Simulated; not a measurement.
**Calculated 17O NMR of the central transition for Li2Zn2W2O9**

Cell: a Materials Project structure (computed, not necessarily an observed phase), taken as it stands.

```yaml
crystal:
  lattice:
    - [5.22400, 0.00000, 0.00000]
    - [-2.61200, 4.52412, 0.00000]
    - [0.00000, 0.00000, 14.42223]
  atoms:
    - { symbol: Li, position: [0.33333, 0.66667, 0.51859] }
    - { symbol: Li, position: [0.66667, 0.33333, 0.48141] }
    - { symbol: Li, position: [0.66667, 0.33333, 0.98141] }
    - { symbol: Li, position: [0.33333, 0.66667, 0.01859] }
    - { symbol: Zn, position: [0.33333, 0.66667, 0.80706] }
    - { symbol: Zn, position: [0.66667, 0.33333, 0.19294] }
    - { symbol: Zn, position: [0.66667, 0.33333, 0.69294] }
    - { symbol: Zn, position: [0.33333, 0.66667, 0.30706] }
    - { symbol: W, position: [0.00000, 0.00000, 0.64121] }
    - { symbol: W, position: [0.00000, 0.00000, 0.35879] }
    - { symbol: W, position: [0.00000, 0.00000, 0.85879] }
    - { symbol: W, position: [0.00000, 0.00000, 0.14121] }
    - { symbol: O, position: [0.28172, 0.00000, 0.75000] }
    - { symbol: O, position: [0.71828, 0.00000, 0.25000] }
    - { symbol: O, position: [0.00000, 0.28172, 0.75000] }
    - { symbol: O, position: [0.00000, 0.71828, 0.25000] }
    - { symbol: O, position: [0.71828, 0.71828, 0.75000] }
    - { symbol: O, position: [0.28172, 0.28172, 0.25000] }
    - { symbol: O, position: [0.33084, 0.30532, 0.58803] }
    - { symbol: O, position: [0.66916, 0.69468, 0.41197] }
    - { symbol: O, position: [0.69468, 0.02551, 0.58803] }
    - { symbol: O, position: [0.30532, 0.33084, 0.91197] }
    - { symbol: O, position: [0.30532, 0.97449, 0.41197] }
    - { symbol: O, position: [0.69468, 0.66916, 0.08803] }
    - { symbol: O, position: [0.97449, 0.66916, 0.58803] }
    - { symbol: O, position: [0.02551, 0.69468, 0.91197] }
    - { symbol: O, position: [0.02551, 0.33084, 0.41197] }
    - { symbol: O, position: [0.97449, 0.30532, 0.08803] }
    - { symbol: O, position: [0.66916, 0.97449, 0.91197] }
    - { symbol: O, position: [0.33084, 0.02551, 0.08803] }
```

Atoms are numbered from 1 in the order listed; like atoms form one site, named after its first atom.

Level of theory: DFT, r2SCAN, plane waves and PAW, scalar-relativistic, 500 eV cutoff, Γ-centred 5×5×2 k-points, Fermi–Dirac smearing 0.02 eV.

17O has I = 5/2 and Q = -25.58 mb (Pyykkö 2018); at 18.8 T its Larmor frequency is ν₀ = 108.6 MHz. Only the quadrupole interaction is simulated: positions count from each site's isotropic chemical shift, and J coupling is left out, as are shift anisotropy and dipolar coupling, which fast spinning averages.

(1) What does the 17O spectrum (fast magic-angle spinning) show for each site?

## Answers

(1) 

```json
{"site": "O13", "first shell": "2 Zn at 2.06 Å, 2 W at 2.15 Å", "C_Q (MHz)": "3.05", "η": "0.12", "P_Q (MHz)": "3.06", "δ_QIS (ppm)": "-4.75", "breadth (kHz)": "1.14"}
{"site": "O19", "first shell": "1 W at 1.83 Å, 2 Li at 2.13–2.28 Å, 1 Zn at 2.27 Å", "C_Q (MHz)": "-1.04", "η": "0.83", "P_Q (MHz)": "1.15", "δ_QIS (ppm)": "-0.678", "breadth (kHz)": "0.166"}
```

δ_QIS = −(ν_Q²/30ν₀²)[I(I+1) − 3/4](1 + η²/3) × 10⁶ ppm with ν_Q = 3|C_Q|/[2I(2I−1)]; it falls as 1/B₀² in ppm, and the breadth as 1/B₀ in kHz.

At this cell the r2SCAN pressure is -11 GPa, so with r2SCAN the cell would shrink if it were relaxed. The entry's cell may itself be off. The largest force is 1.6 eV/Å, so the atoms aren't at the calculated equilibrium and relaxing them would move these values. Without spin–orbit coupling the gradients at and beside W can be off by some per cent, at some sites by more.

Hardware: 1 thread of Arm Neoverse V1 (aarch64; 8 cores open to the job, memory cap 2.5 GiB, no GPU), a shared host with a load of 0.4 a core. Wall time 1.9 min, CPU time 1.9 min, peak memory 1.6 GiB.
